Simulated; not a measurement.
Crystal: SnS.

```xyz
2
Lattice="0.0000 2.9000 2.9000 2.9000 0.0000 2.9000 2.9000 2.9000 0.0000" Properties=species:S:1:pos:R:3 pbc="T T T"
Sn    2.9000    2.9000    2.9000
S     0.0000    0.0000    0.0000
```

Measurements of this composition are mostly on another form, of space group No. 62.

Base run:

- Program: an electronic-structure code
- Functional: revPBE
- Potentials or basis: all-electron LAPW, scalar-relativistic
- Cutoff: 181 eV (chosen from the basis error)
- Basis error allowed: 0.001 eV/atom
- k mesh: 8 × 8 × 8
- Occupations: fermi-dirac, width 0.05 eV
- Spin: no spin polarisation

Its results: pressure 2.6 GPa.

Problem. After a change of settings the same cell gave: pressure 3.1 GPa. Which change was it?
A. functional from revPBE to BLYP
B. functional from revPBE to PBEsol
C. functional from revPBE to LDA
D. functional from revPBE to RPBE

Solution. D.

Cost: 6 timed runs behind this (inputs of 2 atoms) took 9.1 to 9.6 s of wall time each (median 9.4 s), on one thread of Arm Neoverse V1. The hosts were shared, and the program was a development build.
